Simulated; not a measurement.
# CuCl (P6_3mc): several responses side by side

Conventional cell: a = 3.717 Å, b = 3.717 Å, c = 6.183 Å, α = 90.00°, β = 90.00°, γ = 120.00°. Cu (atom 1) is surrounded by 4 Cl at 2.27 to 2.30 Å. Around Cl (atom 3) lie 4 Cu at 2.27 to 2.30 Å.

The program runs use the cell relaxed by PAW under their functional.

Task: What are its gap and electron mass? (PBEsol, all-electron LAPW, scalar-relativistic; a = 3.717, c = 6.183 Å; k mesh 8×8×4, fixed occupations, basis error target 1 meV/atom)

Result: Kohn-Sham band edges (the gap between refined extrema, the direct gap on the fine mesh): gap = 0.60 eV, least direct gap = 0.60 eV, electron conductivity mass = 0.208 mₑ, ε∞ without local fields (PAW) = 5.81.

Task: How stiff is it? (PBEsol, all-electron LAPW, scalar-relativistic; a = 3.717, c = 6.183 Å; k mesh 6×6×4, strains of ±0.005, fixed occupations, basis error target 1 meV/atom)

Result: Elastic moduli (Hill averages, relaxed ions; θ_D from sound speeds over directions): B = 62.0 GPa, G = 11.5 GPa, C11 = 73.9 GPa, C33 = 95.9 GPa, C44 = 10.4 GPa, ν = 0.413, θ_D = 204 K.

Task: How does it vibrate? (PBEsol, all-electron LAPW, scalar-relativistic; a = 3.717, c = 6.182 Å; k mesh 6×6×4, fixed occupations, basis error target 0.5 meV/atom; q mesh 1×1×1)

Result: Harmonic phonons by finite displacements (no LO-TO term; negative means unstable): highest mode = 274 cm⁻¹, lowest optical at Γ = 36.1 cm⁻¹.

Task: How does it screen a field? (PBEsol, PAW on the program's default frozen-core files (fitted under PBE), scalar-relativistic; a = 3.717, c = 6.182 Å; k mesh 6×6×4, fixed occupations, cutoff 420 eV)

Result: Dielectric response and Born charges by linear response (direction means): ε∞ = 5.45, largest |Z*| = 1.02 e, ε₀ = 7.5.

Task: How much do local fields and the kernel change ε∞?

Result: From 5.81 (independent particles) to 5.45 (linear response), -6 %. The two sums use different k meshes, so a part of a few per cent can be the mesh's.

Caveats: semilocal gaps are low, and light masses and ε∞ follow the gap (band edges); constants at zero field, no piezoelectric stiffening (moduli); zone-boundary modes aren't tested (phonons, field response); frozen-core PAW files fitted under PBE, their cores solved anew for the functional of the run (field response); field response not resolved by the mesh (field response); semilocal gaps are low, so ε∞ comes out large.

Run times: 6 of the runs behind this took 19 s to 6.8 min of wall time each (median 3.5 min), on 1 to 2 threads of Arm Neoverse V2 or Intel Xeon 6975P-C (Granite Rapids). For example: PBEsol band structure (2 runs, 4 atoms), 81 s to 1.7 min each on 2 threads; PBEsol phonon run (2 runs), 5.3 to 6.5 min each on one thread; PBEsol elastic-constant run (4 atoms), 6.8 min on 2 threads. Launch command of the longest: `dft run input.yaml --threads 2 --pin off --max-ram 5120MiB --backend cpu --events-out ev --progress --plain --runs-dir out`. The times give a sense of scale, and aren't a controlled comparison. The hosts were shared, so the times are rough. The program was a development build.
